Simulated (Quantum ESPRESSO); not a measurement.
# NiTe2 (Melonite) (P-3m1) in Quantum ESPRESSO: a series of runs

The runs below take NiTe2 (Melonite) through band structure, with PBEsol, LDA.

Program: Quantum ESPRESSO 7.5. These are calculated values, not measurements. Logs are shortened: lines on timing, memory, paths and dates and some standing lists are left out, and cuts for length are marked.

## Step 1: The crystal as given

The structure is trigonal, space group P-3m1 (No. 164). The conventional cell has a = 3.861 Å, b = 3.861 Å, c = 5.297 Å, α = 90.00°, β = 90.00°, γ = 120.00°. Te (site symmetry 3m) has 3 Ni at 2.59 Å as nearest neighbours. Ni (site symmetry -3m) is surrounded by 6 Te at 2.59 Å.

## Step 2: Band structure, PBEsol, collinear spin, ferromagnetic start

File pw.in:

```
&CONTROL
  calculation = 'scf'
  prefix = 'pwscf'
  outdir = './tmp'
  pseudo_dir = './pseudo'
  tprnfor = .true.
  tstress = .true.
  disk_io = 'low'
/
&SYSTEM
  ibrav = 0
  celldm(1) = 8
  nat = 3
  ntyp = 2
  ecutwfc = 45
  ecutrho = 360
  nbnd = 25
  occupations = 'smearing'
  smearing = 'fd'
  degauss = 0.00367493
  nspin = 2
  starting_magnetization(1) = 0
  starting_magnetization(2) = 0.0556
/
&ELECTRONS
  conv_thr = 6d-10
  electron_maxstep = 120
  mixing_beta = 0.3
/
ATOMIC_SPECIES
Te   127.6000 te_pbesol_v1.uspp.F.UPF
Ni    58.6934 ni_pbesol_v1.4.uspp.F.UPF
CELL_PARAMETERS alat
  0.9120290708975   0.0000000000000   0.0000000000000
 -0.4560145354488   0.7898403443844   0.0000000000000
  0.0000000000000   0.0000000000000   1.2512349102678
ATOMIC_POSITIONS crystal
Te     0.6666666667    0.3333333333    0.7500000000
Te     0.3333333333    0.6666666667    0.2500000000
Ni     0.0000000000    0.0000000000    0.0000000000
K_POINTS automatic
8 8 5 0 0 0
```

File bands.in:

```
&CONTROL
  calculation = 'bands'
  prefix = 'pwscf'
  outdir = './tmp'
  pseudo_dir = './pseudo'
  disk_io = 'low'
  verbosity = 'high'
/
&SYSTEM
  ibrav = 0
  celldm(1) = 8
  nat = 3
  ntyp = 2
  ecutwfc = 45
  ecutrho = 360
  nbnd = 25
  occupations = 'smearing'
  smearing = 'fd'
  degauss = 0.00367493
  nspin = 2
  starting_magnetization(1) = 0
  starting_magnetization(2) = 0.0556
/
&ELECTRONS
  conv_thr = 1d-08
  electron_maxstep = 120
  mixing_beta = 0.3
  diago_full_acc = .true.
  startingwfc = 'random'
/
ATOMIC_SPECIES
Te   127.6000 te_pbesol_v1.uspp.F.UPF
Ni    58.6934 ni_pbesol_v1.4.uspp.F.UPF
CELL_PARAMETERS alat
  0.9120290708975   0.0000000000000   0.0000000000000
 -0.4560145354488   0.7898403443844   0.0000000000000
  0.0000000000000   0.0000000000000   1.2512349102678
ATOMIC_POSITIONS crystal
Te     0.6666666667    0.3333333333    0.7500000000
Te     0.3333333333    0.6666666667    0.2500000000
Ni     0.0000000000    0.0000000000    0.0000000000
K_POINTS crystal
60
 0.0000000000  0.0000000000  0.0000000000 1
 0.0714285714  0.0000000000  0.0000000000 1
 0.1428571429  0.0000000000  0.0000000000 1
 0.2142857143  0.0000000000  0.0000000000 1
 0.2857142857  0.0000000000  0.0000000000 1
 0.3571428571  0.0000000000  0.0000000000 1
 0.4285714286  0.0000000000  0.0000000000 1
 0.5000000000  0.0000000000  0.0000000000 1
 0.4583333333  0.0833333333  0.0000000000 1
 0.4166666667  0.1666666667  0.0000000000 1
 0.3750000000  0.2500000000  0.0000000000 1
 0.3333333333  0.3333333333  0.0000000000 1
 0.2962962963  0.2962962963  0.0000000000 1
 0.2592592593  0.2592592593  0.0000000000 1
 0.2222222222  0.2222222222  0.0000000000 1
 0.1851851852  0.1851851852  0.0000000000 1
 0.1481481481  0.1481481481  0.0000000000 1
 0.1111111111  0.1111111111  0.0000000000 1
 0.0740740741  0.0740740741  0.0000000000 1
 0.0370370370  0.0370370370  0.0000000000 1
 0.0000000000  0.0000000000  0.0000000000 1
 0.0000000000  0.0000000000  0.1250000000 1
 0.0000000000  0.0000000000  0.2500000000 1
 0.0000000000  0.0000000000  0.3750000000 1
 0.0000000000  0.0000000000  0.5000000000 1
 0.0625000000  0.0000000000  0.5000000000 1
 0.1250000000  0.0000000000  0.5000000000 1
 0.1875000000  0.0000000000  0.5000000000 1
 0.2500000000  0.0000000000  0.5000000000 1
 0.3125000000  0.0000000000  0.5000000000 1
 0.3750000000  0.0000000000  0.5000000000 1
 0.4375000000  0.0000000000  0.5000000000 1
 0.5000000000  0.0000000000  0.5000000000 1
 0.4583333333  0.0833333333  0.5000000000 1
 0.4166666667  0.1666666667  0.5000000000 1
 0.3750000000  0.2500000000  0.5000000000 1
 0.3333333333  0.3333333333  0.5000000000 1
 0.3000000000  0.3000000000  0.5000000000 1
 0.2666666667  0.2666666667  0.5000000000 1
 0.2333333333  0.2333333333  0.5000000000 1
 0.2000000000  0.2000000000  0.5000000000 1
 0.1666666667  0.1666666667  0.5000000000 1
 0.1333333333  0.1333333333  0.5000000000 1
 0.1000000000  0.1000000000  0.5000000000 1
 0.0666666667  0.0666666667  0.5000000000 1
 0.0333333333  0.0333333333  0.5000000000 1
 0.0000000000  0.0000000000  0.5000000000 1
 0.5000000000  0.0000000000  0.5000000000 1
 0.5000000000  0.0000000000  0.4000000000 1
 0.5000000000  0.0000000000  0.3000000000 1
 0.5000000000  0.0000000000  0.2000000000 1
 0.5000000000  0.0000000000  0.1000000000 1
 0.5000000000  0.0000000000  0.0000000000 1
 0.3333333333  0.3333333333  0.0000000000 1
 0.3333333333  0.3333333333  0.0833333333 1
 0.3333333333  0.3333333333  0.1666666667 1
 0.3333333333  0.3333333333  0.2500000000 1
 0.3333333333  0.3333333333  0.3333333333 1
 0.3333333333  0.3333333333  0.4166666667 1
 0.3333333333  0.3333333333  0.5000000000 1
```

Potentials or basis: GBRV 1.5 PBEsol.

Launch:

```console
> OMP_NUM_THREADS=1 mpirun -n 2 pw.x -nk 2 -in pw.in > pw.out
> OMP_NUM_THREADS=1 mpirun -n 2 pw.x -nk 2 -in bands.in > bands.out
```

pw.out:

```text
This program is part of the open-source Quantum ESPRESSO suite
     for quantum simulation of materials; please cite
         "P. Giannozzi et al., J. Phys.:Condens. Matter 21 395502 (2009);
         "P. Giannozzi et al., J. Phys.:Condens. Matter 29 465901 (2017);
         "P. Giannozzi et al., J. Chem. Phys. 152 154105 (2020);
     in publications or presentations arising from this work. More details at

     Message from routine setup:
     using ibrav=0 with symmetry is DISCOURAGED, use correct ibrav instead

     K-points division:     npool     =       2
     Subspace diagonalization in iterative solution of the eigenvalue problem:
     a serial algorithm will be used

     G-vector sticks info
     --------------------
     sticks:   dense  smooth     PW     G-vecs:    dense   smooth      PW
     Sum        1333     661    199                53221    18895    3101

     Using Slab Decomposition

     bravais-lattice index     =            0
     lattice parameter (alat)  =       8.0000  a.u.
     unit-cell volume          =     461.4842 (a.u.)^3
     number of atoms/cell      =            3
     number of atomic types    =            2
     number of electrons       =        30.00
     number of Kohn-Sham states=           25
     kinetic-energy cutoff     =      45.0000  Ry
     charge density cutoff     =     360.0000  Ry
     scf convergence threshold =      6.0E-10
     mixing beta               =       0.3000
     number of iterations used =            8  plain     mixing
     Exchange-correlation= SLA  PW   PSX  PSC
                           (   1   4  10   8   0   0   0)

     celldm(1)=   8.000000  celldm(2)=   0.000000  celldm(3)=   0.000000
     celldm(4)=   0.000000  celldm(5)=   0.000000  celldm(6)=   0.000000

     crystal axes: (cart. coord. in units of alat)
               a(1) = (   0.912029   0.000000   0.000000 )
               a(2) = (  -0.456015   0.789840   0.000000 )
               a(3) = (   0.000000   0.000000   1.251235 )

     reciprocal axes: (cart. coord. in units 2 pi/alat)
               b(1) = (  1.096456  0.633039 -0.000000 )
               b(2) = (  0.000000  1.266079  0.000000 )
               b(3) = (  0.000000 -0.000000  0.799210 )

     PseudoPot. # 1 for Te read from file:
     te_pbesol_v1.uspp.F.UPF
     Pseudo is Ultrasoft + core correction, Zval =  6.0
     Generated by new atomic code, or converted to UPF format
     Using radial grid of  891 points,  5 beta functions with:
                l(1) =   0
                l(2) =   0
                l(3) =   1
                l(4) =   1
                l(5) =   2
     Q(r) pseudized with  6 coefficients,  rinner =    1.800   1.800   1.800
                                                       1.800   1.800

     PseudoPot. # 2 for Ni read from file:
     ni_pbesol_v1.4.uspp.F.UPF
     Pseudo is Ultrasoft + core correction, Zval = 18.0
     Generated by new atomic code, or converted to UPF format
     Using radial grid of  865 points,  6 beta functions with:
                l(1) =   0
                l(2) =   0
                l(3) =   1
                l(4) =   1
                l(5) =   2
                l(6) =   2
     Q(r) pseudized with 10 coefficients,  rinner =    0.980   0.980   0.980
                                                       0.980   0.980

     atomic species   valence    mass     pseudopotential
     Te                6.00   127.60000     Te( 1.00)
     Ni               18.00    58.69340     Ni( 1.00)

     Starting magnetic structure
     atomic species   magnetization
     Te              0.000
     Ni              0.056

     12 Sym. Ops., with inversion, found

   Cartesian axes

     site n.     atom                  positions (alat units)
         1        Te     tau(   1) = (   0.4560145   0.2632801   0.9384262  )
         2        Te     tau(   2) = (  -0.0000000   0.5265602   0.3128087  )
         3        Ni     tau(   3) = (   0.0000000   0.0000000   0.0000000  )

     number of k points=    40  Fermi-Dirac smearing, width (Ry)=  0.0037
[... 46 lines left out ...]
     ethr =  6.53E-11,  avg # of iterations =  2.3

     Magnetic moment per site  (integrated on atomic sphere of radius R)
     atom   1 (R=0.253)  charge=  2.8059  magn=  0.0000
     atom   2 (R=0.253)  charge=  2.8059  magn=  0.0000
     atom   3 (R=0.253)  charge= 16.9367  magn=  0.0001

     End of self-consistent calculation

 ------ SPIN UP ------------

          k = 0.0000 0.0000 0.0000 (  2379 PWs)   bands (ev):

   -93.8032 -54.3717 -54.3717 -54.3409  -4.4020  -1.1122   3.2922   5.8029
     5.8029   7.2625   7.2625   7.7210   9.6488   9.6488  10.3071  10.3071
    11.6488  12.8363  14.8171  15.8196  15.8196  19.1168  19.1168  19.3765
    19.3765

          k = 0.0000 0.0000 0.1598 (  2355 PWs)   bands (ev):

   -93.8032 -54.3717 -54.3717 -54.3409  -4.2241  -1.6690   4.1274   5.8344
     5.8344   7.2561   7.2561   7.7169   9.4173   9.4173  10.6084  10.6084
    10.6730  13.0934  15.1831  15.3572  15.3572  17.9369  17.9369  19.1164
    19.6653

          k = 0.0000 0.0000 0.3197 (  2374 PWs)   bands (ev):

   -93.8032 -54.3717 -54.3717 -54.3409  -3.7479  -2.6036   5.7665   5.8874
     5.8874   7.2472   7.2472   7.6433   8.9824   9.1726   9.1726  10.9873
    10.9873  13.7585  14.8011  14.8011  15.3149  17.0282  17.0282  17.7610
    18.2143
[... 248 lines left out ...]
   -93.8032 -54.3725 -54.3720 -54.3408  -2.4202  -1.5844   3.5887   4.7363
     5.6471   6.1972   6.6535   6.9000   7.4661   7.5932   8.0542   9.8476
    10.5787  13.5299  14.3976  15.7790  17.9183  19.0618  19.6801  21.6168
    22.1691

          k =-0.1371 0.5539-0.3197 (  2356 PWs)   bands (ev):

   -93.8032 -54.3725 -54.3720 -54.3408  -2.1244  -1.8136   3.3449   3.9761
     5.8655   6.0153   6.8630   7.3195   7.4690   7.7345   8.1095  10.0481
    11.2753  14.1164  14.6565  15.9620  17.3784  17.7036  20.0484  20.5156
    21.1734

 ------ SPIN DOWN ----------

          k = 0.0000 0.0000 0.0000 (  2379 PWs)   bands (ev):

   -93.8030 -54.3716 -54.3716 -54.3407  -4.4020  -1.1122   3.2923   5.8030
     5.8030   7.2627   7.2627   7.7211   9.6489   9.6489  10.3072  10.3072
    11.6488  12.8363  14.8172  15.8197  15.8197  19.1168  19.1168  19.3766
    19.3766

          k = 0.0000 0.0000 0.1598 (  2355 PWs)   bands (ev):

   -93.8030 -54.3716 -54.3716 -54.3407  -4.2240  -1.6689   4.1274   5.8345
     5.8345   7.2562   7.2562   7.7170   9.4173   9.4173  10.6085  10.6085
    10.6730  13.0934  15.1831  15.3572  15.3572  17.9370  17.9370  19.1165
    19.6653

          k = 0.0000 0.0000 0.3197 (  2374 PWs)   bands (ev):

   -93.8030 -54.3716 -54.3716 -54.3407  -3.7479  -2.6036   5.7665   5.8876
     5.8876   7.2473   7.2473   7.6434   8.9825   9.1726   9.1726  10.9874
    10.9874  13.7586  14.8011  14.8011  15.3150  17.0283  17.0283  17.7612
    18.2144
[... 248 lines left out ...]
   -93.8030 -54.3723 -54.3718 -54.3406  -2.4202  -1.5843   3.5888   4.7364
     5.6472   6.1974   6.6536   6.9000   7.4662   7.5933   8.0543   9.8478
    10.5787  13.5299  14.3977  15.7791  17.9184  19.0618  19.6801  21.6169
    22.1692

          k =-0.1371 0.5539-0.3197 (  2356 PWs)   bands (ev):

   -93.8030 -54.3723 -54.3718 -54.3406  -2.1244  -1.8136   3.3449   3.9761
     5.8655   6.0154   6.8632   7.3196   7.4691   7.7345   8.1095  10.0482
    11.2753  14.1165  14.6566  15.9620  17.3784  17.7036  20.0485  20.5156
    21.1735

     the Fermi energy is     9.3344 ev

!    total energy              =    -396.00560270 Ry
     estimated scf accuracy    <          2.7E-10 Ry
     smearing contrib. (-TS)   =      -0.00151558 Ry
     internal energy E=F+TS    =    -396.00408711 Ry

     The total energy is F=E-TS. E is the sum of the following terms:
     one-electron contribution =    -344.98857419 Ry
     hartree contribution      =     185.24495809 Ry
     xc contribution           =     -63.96305793 Ry
     ewald contribution        =    -172.29741308 Ry

     total magnetization       =     0.00 Bohr mag/cell
     absolute magnetization    =     0.00 Bohr mag/cell

     convergence has been achieved in  19 iterations

     Forces acting on atoms (cartesian axes, Ry/au):

     atom    1 type  1   force =    -0.00000000   -0.00000000    0.00266000
     atom    2 type  1   force =     0.00000000    0.00000000   -0.00266000
     atom    3 type  2   force =    -0.00000000    0.00000000    0.00000000

     Total force =     0.003762     Total SCF correction =     0.000003

     Computing stress (Cartesian axis) and pressure

          total   stress  (Ry/bohr**3)                   (kbar)     P=      -22.97
  -0.00013713  -0.00000000   0.00000000          -20.17       -0.00        0.00
  -0.00000000  -0.00013713   0.00000000           -0.00      -20.17        0.00
   0.00000000   0.00000000  -0.00019422            0.00        0.00      -28.57

=------------------------------------------------------------------------------=
   JOB DONE.
=------------------------------------------------------------------------------=
```

Run time: 3.6 min. Hardware: 2 MPI ranks of Intel Xeon at 2.50GHz (Skylake/Cascade Lake), shared host; peak memory 0.4 GiB.

What came out:

| Property | Result |
| --- | --- |
| Free energy | -5387.9307 eV |
| Pressure | -2.3 GPa |
| Largest force | 0.068 eV/Å |
| Band gap on the k mesh | none (metal or under the smearing width) |
| Net moment | 0.00 μB per cell |
| Absolute moment | 0.00 μB per cell |
| Valence electrons inside the program's atomic spheres | Te 2.81; Ni 16.94 |

Forces on the atoms (eV/Å):
```
Te   0.000  0.000  0.068
Te   0.000  0.000 -0.068
Ni   0.000  0.000  0.000
```

Levels at the corners of the path, in eV from the Fermi level:
Spin up:
```
point  band 12  band 13  band 14  band 15  band 16  band 17  band 18  band 19
    Γ    -1.61     0.31     0.31     0.97     0.97     2.31     3.50     5.48
    M    -2.82    -1.88    -1.85    -1.73    -0.02     2.04     3.23     5.74
    K    -2.02    -1.99    -1.37    -1.37    -0.38    -0.38     3.04     7.45
    Γ    -1.61     0.31     0.31     0.97     0.97     2.31     3.50     5.48
    A    -1.78    -0.73    -0.20    -0.20     1.71     1.71     4.62     5.38
    L    -1.95    -1.89    -1.82    -0.40     0.44     1.12     4.38     4.88
    H    -2.44    -1.93    -1.64    -1.64     2.12     2.12     6.74     6.74
    A    -1.78    -0.73    -0.20    -0.20     1.71     1.71     4.62     5.38
    L    -1.95    -1.89    -1.82    -0.40     0.44     1.12     4.38     4.88
    M    -2.82    -1.88    -1.85    -1.73    -0.02     2.04     3.23     5.74
    K    -2.02    -1.99    -1.37    -1.37    -0.38    -0.38     3.04     7.45
    H    -2.44    -1.93    -1.64    -1.64     2.12     2.12     6.74     6.74
```
Spin down:
```tsv
point	band 12	band 13	band 14	band 15	band 16	band 17	band 18	band 19
Γ	-1.61	0.31	0.31	0.97	0.97	2.31	3.50	5.48
M	-2.82	-1.88	-1.85	-1.73	-0.02	2.04	3.23	5.74
K	-2.02	-1.99	-1.37	-1.37	-0.38	-0.38	3.04	7.45
Γ	-1.61	0.31	0.31	0.97	0.97	2.31	3.50	5.48
A	-1.78	-0.73	-0.20	-0.20	1.71	1.71	4.62	5.38
L	-1.95	-1.89	-1.82	-0.40	0.44	1.12	4.38	4.88
H	-2.44	-1.93	-1.64	-1.64	2.12	2.12	6.74	6.74
A	-1.78	-0.73	-0.20	-0.20	1.71	1.71	4.62	5.38
L	-1.95	-1.89	-1.82	-0.40	0.44	1.12	4.38	4.88
M	-2.82	-1.88	-1.85	-1.73	-0.02	2.04	3.23	5.74
K	-2.02	-1.99	-1.37	-1.37	-0.38	-0.38	3.04	7.45
H	-2.44	-1.93	-1.64	-1.64	2.12	2.12	6.74	6.74
```

Caveat: some levels on the path didn't converge; spin-orbit coupling is left out, which moves the levels of the heavy elements.

## Step 3: Band structure, LDA, collinear spin, ferromagnetic start

Edit pw.in of step 2 so:

```diff
@@ -30,4 +30,4 @@
 ATOMIC_SPECIES
-Te   127.6000 te_pbesol_v1.uspp.F.UPF
-Ni    58.6934 ni_pbesol_v1.4.uspp.F.UPF
+Te   127.6000 te_lda_v1.uspp.F.UPF
+Ni    58.6934 ni_lda_v1.4.uspp.F.UPF
 CELL_PARAMETERS alat
```

Edit bands.in of step 2 so:

```diff
@@ -31,4 +31,4 @@
 ATOMIC_SPECIES
-Te   127.6000 te_pbesol_v1.uspp.F.UPF
-Ni    58.6934 ni_pbesol_v1.4.uspp.F.UPF
+Te   127.6000 te_lda_v1.uspp.F.UPF
+Ni    58.6934 ni_lda_v1.4.uspp.F.UPF
 CELL_PARAMETERS alat
```

Potentials or basis: GBRV 1.5 LDA.

Launch:

```console
> OMP_NUM_THREADS=1 mpirun -n 2 pw.x -nk 2 -in pw.in > pw.out
> OMP_NUM_THREADS=1 mpirun -n 2 pw.x -nk 2 -in bands.in > bands.out
```

Wall time 3.8 min (2 MPI ranks of Intel Xeon at 2.50GHz (Skylake/Cascade Lake), shared host); peak memory 0.4 GiB.

Results (log left out):

```
Free energy                                           : -5392.3404 eV
Pressure                                              : -4.3 GPa
Largest force                                         : 0.210 eV/Å
Band gap on the k mesh                                : none (metal or under the smearing width)
Net moment                                            : 0.00 μB per cell
Absolute moment                                       : 0.00 μB per cell
Valence electrons inside the program's atomic spheres : Te 2.83; Ni 16.95
```

Forces on the atoms (eV/Å):
```
Te   0.000  0.000  0.210
Te   0.000  0.000 -0.210
Ni   0.000  0.000  0.000
```

Stress tensor (GPa, compression positive):
```
-4.16  0.00  0.00
 0.00 -4.16  0.00
 0.00  0.00 -4.65
```

Levels at the corners of the path, in eV from the Fermi level:
Spin up:
```tsv
point	band 11	band 12	band 13	band 14	band 15	band 16	band 17	band 18	band 19	band 20
Γ	-2.07	-1.61	0.32	0.32	0.97	0.97	2.28	3.57	5.44	6.54
M	-3.03	-2.79	-1.88	-1.85	-1.73	-0.02	2.03	3.29	5.79	5.95
K	-3.07	-2.00	-1.99	-1.36	-1.36	-0.39	-0.39	3.08	7.49	8.32
Γ	-2.07	-1.61	0.32	0.32	0.97	0.97	2.28	3.57	5.44	6.54
A	-2.09	-1.79	-0.75	-0.20	-0.20	1.71	1.71	4.68	5.45	5.45
L	-1.97	-1.95	-1.89	-1.81	-0.39	0.44	1.11	4.38	4.94	6.21
H	-2.46	-2.46	-1.92	-1.64	-1.64	2.10	2.10	6.80	6.80	7.16
A	-2.09	-1.79	-0.75	-0.20	-0.20	1.71	1.71	4.68	5.45	5.45
L	-1.97	-1.95	-1.89	-1.81	-0.39	0.44	1.11	4.38	4.94	6.21
M	-3.03	-2.79	-1.88	-1.85	-1.73	-0.02	2.03	3.29	5.79	5.95
K	-3.07	-2.00	-1.99	-1.36	-1.36	-0.39	-0.39	3.08	7.49	8.32
H	-2.46	-2.46	-1.92	-1.64	-1.64	2.10	2.10	6.80	6.80	7.16
```
Spin down:
| point | band 12 | band 13 | band 14 | band 15 | band 16 | band 17 | band 18 | band 19 |
| --- | --- | --- | --- | --- | --- | --- | --- | --- |
| Γ | -1.61 | 0.32 | 0.32 | 0.97 | 0.97 | 2.28 | 3.57 | 5.44 |
| M | -2.79 | -1.88 | -1.85 | -1.73 | -0.02 | 2.03 | 3.29 | 5.79 |
| K | -2.00 | -1.99 | -1.36 | -1.36 | -0.39 | -0.39 | 3.08 | 7.49 |
| Γ | -1.61 | 0.32 | 0.32 | 0.97 | 0.97 | 2.28 | 3.57 | 5.44 |
| A | -1.79 | -0.75 | -0.20 | -0.20 | 1.71 | 1.71 | 4.68 | 5.45 |
| L | -1.95 | -1.89 | -1.81 | -0.39 | 0.44 | 1.11 | 4.38 | 4.94 |
| H | -2.46 | -1.92 | -1.64 | -1.64 | 2.10 | 2.10 | 6.80 | 6.80 |
| A | -1.79 | -0.75 | -0.20 | -0.20 | 1.71 | 1.71 | 4.68 | 5.45 |
| L | -1.95 | -1.89 | -1.81 | -0.39 | 0.44 | 1.11 | 4.38 | 4.94 |
| M | -2.79 | -1.88 | -1.85 | -1.73 | -0.02 | 2.03 | 3.29 | 5.79 |
| K | -2.00 | -1.99 | -1.36 | -1.36 | -0.39 | -0.39 | 3.08 | 7.49 |
| H | -2.46 | -1.92 | -1.64 | -1.64 | 2.10 | 2.10 | 6.80 | 6.80 |

Caveat: some levels on the path didn't converge; spin-orbit coupling is left out, which moves the levels of the heavy elements.

## Step 4: The reference run

An earlier run on the cell as given: functional PBEsol; potentials or basis GBRV 1.5 PBEsol; cutoff 612 eV; density cutoff 4898 eV; k mesh 8 × 8 × 5; occupations fermi-dirac, width 0.05 eV; collinear spin, ferromagnetic start; starting moments [0.0, 0.0, 1.0] μB.

- Pressure: -2.3 GPa
- Largest force: 0.068 eV/Å
- Band gap on the k mesh: none (metal or under the smearing width)
- Net moment: 0.00 μB per cell
- Absolute moment: 0.00 μB per cell
- Valence electrons inside the program's atomic spheres: Te 2.81; Ni 16.94

(Part 1 of 2 ends here.)
